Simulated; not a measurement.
**Gradients and hyperfine constants around a point defect in SiS2 with Cr replacing Si**

Defect: Cr replacing Si, cell charge -1, 36 atoms; a supercell of SiS2 (space group Ibam) built from a computed structure from the Materials Project (it need not be an observed phase), with the ions relaxed around the defect (PBE).

```
Cr Si S
1.0
    -2.87469    4.91045    8.32306
     5.74938   -9.82090    0.00000
     5.74938    9.82090   -5.54871
Cr Si S
1 11 24
Direct
  0.49724 0.24865 0.00001
  0.50361 0.25112 0.50010
  0.82671 0.91344 0.00009
  0.83676 0.91757 0.50011
  0.16613 0.58305 0.99997
  0.16976 0.58629 0.49972
  0.15861 0.07938 0.00010
  0.16909 0.08345 0.49976
  0.49753 0.74880 0.00001
  0.50256 0.75080 0.50007
  0.83624 0.41810 0.99995
  0.83573 0.41934 0.50010
  0.56263 0.23877 0.34006
  0.57496 0.24355 0.83735
  0.89607 0.90391 0.34005
  0.88043 0.89648 0.83904
  0.23031 0.57252 0.34017
  0.22618 0.56846 0.83941
  0.09515 0.09149 0.16116
  0.10970 0.09684 0.65979
  0.44025 0.76476 0.16057
  0.44224 0.76487 0.65983
  0.79186 0.43984 0.16260
  0.77663 0.43170 0.65996
  0.30648 0.99254 0.45483
  0.28182 0.97854 0.95609
  0.64002 0.65973 0.45607
  0.63245 0.65565 0.95726
  0.97345 0.32833 0.45580
  0.97730 0.32758 0.95701
  0.34050 0.33275 0.04405
  0.36547 0.34169 0.54428
  0.68946 0.00543 0.04285
  0.69960 0.00895 0.54433
  0.03454 0.67829 0.04288
  0.03251 0.67734 0.54454
```

Atom numbers follow the list; atoms alike are taken as one site, whose name carries the number of the first.

The defect sits at fractional position (0.4972, 0.2486, 0.0000).

Level of theory: DFT, PBE, plane waves and PAW, scalar-relativistic, collinear spin, 420 eV cutoff, Γ-centred 3×3×2 k-points, Fermi–Dirac smearing 0.01 eV, cell charge -1. Start moments as typed (μB): 3 on each Cr, none on the rest.

V_zz is the principal component of the electric field gradient with the largest magnitude, η = (V_xx − V_yy)/V_zz and C_Q = eQV_zz/h.

Moments used: Q(53Cr) = -150.0 mb; Q(33S) = -69.40 mb. A dash for C_Q marks nuclei without such a moment.

A_iso = (2μ₀/3) g_e μB g_N μN ρ_s(0)/(2S h), the Fermi-contact part, from the all-electron spin density at the nucleus; none is given for heavy atoms that carry spin.

The last gradient column comes from a run on the pure host: its own cell of 6 atoms at the same lattice, PBE, 8×8×8 k-points, ions relaxed with PBE. Small differences can come from the two k-meshes.

Question: List the sites by distance from the defect with their parameters.

Answer: The cell carries 3 unpaired electrons (S = 3/2).

```csv
site,atoms alike,distance (Å),to the next image (Å),V_zz (10²¹ V/m²),η,C_Q (MHz),V_zz (η) in the pure host,m (μB),A_iso (MHz)
Cr,1,0.00,10.08,2.78,0.16,-10.1,Si -0.41 (0.46),2.48,17.3 (53Cr)
S26,2,2.27,7.92,7.84,0.86,-13.2,-13.25 (0.59),-0.02,2.2 (33S)
S14,2,2.27,8.74,7.84,0.89,-13.2,-13.25 (0.59),-0.02,1.9 (33S)
Si7,1,2.82,7.92,2.05,0.92,–,-0.41 (0.46),0.01,-41.5 (29Si)
Si11,1,2.82,7.91,1.79,0.87,–,-0.41 (0.46),0.01,-38.1 (29Si)
S20,1,4.34,7.15,-13.27,0.60,22.3,-13.25 (0.59),0.00,0.2 (33S)
S28,2,4.34,7.15,-13.01,0.47,21.8,-13.25 (0.59),0.00,0.3 (33S)
S13,1,4.34,8.13,-13.24,0.60,22.2,-13.25 (0.59),0.00,0.2 (33S)
S30,2,4.54,5.80,-13.06,0.45,21.9,-13.25 (0.59),0.01,0.7 (33S)
S16,2,4.55,6.87,-13.20,0.43,22.2,-13.25 (0.59),0.01,0.9 (33S)
S36,1,4.90,5.72,-13.43,0.61,22.5,-13.25 (0.59),0.00,0.1 (33S)
S27,1,4.90,6.89,-13.38,0.61,22.5,-13.25 (0.59),0.00,0.1 (33S)
Si10,1,6.36,6.41,-0.43,0.73,–,-0.41 (0.46),0.00,-0.2 (29Si)
S32,1,6.43,6.90,-13.36,0.60,22.4,-13.25 (0.59),0.00,0.0 (33S)
```

The nearest sites are listed, then the nearest (where missing) and the farthest of each element: 14 of 30 sites, with |V_zz| up to 13.42 on the others.

Against the pure host, among the host's own atoms, the gradient tensor moves most on S26 at 2.27 Å, by 9.25 along its most changed direction (V_zz from -13.25 to 7.84, now along another axis); on S32, the farthest listed (6.43 Å), it moves by 0.18. On S26, S14, Si7 and Si11 the largest value lies along another axis than in the host, so the two V_zz can't be compared directly.

The impurity has 4 S at 2.27 Å.

The defect repeats with the cell of 36 atoms, so it feels its images. Si10 and S32 lie about as near to a second image as to the first, so V_zz and η there (zeros too) aren't those beside a lone defect. The shape of the repeated cell lowers the symmetry of the defect's site from 222 to 1, so η and the spread among like neighbours partly reflect the cell. A uniform background compensates the cell's charge. With a gap of 0.9 eV on this mesh, small gradients can still move by 0.1 × 10²¹ V/m² or more as the k-mesh gets denser. Where η is near 1 the sign of V_zz means little. Semilocal functionals spread defect spins too far and underestimate core polarisation. Measured constants also hold orbital terms, which on transition-metal ions can be as large as the contact part and opposite in sign. On Cr A_iso is a small difference of large parts, and can be wrong severalfold and even in sign.

Of two timed runs behind this (inputs of 6 to 36 atoms), the shorter took 46 s of wall time and the longer 8.5 min, on 1 to 4 threads of Arm Neoverse V1 or Arm Neoverse V2. Launch command of the longer: `dft run input.yaml --threads 4 --pin off --max-ram 8192MiB --backend cpu --events-out ev --progress --plain --runs-dir out`. The machines were shared, and the program was a development build.
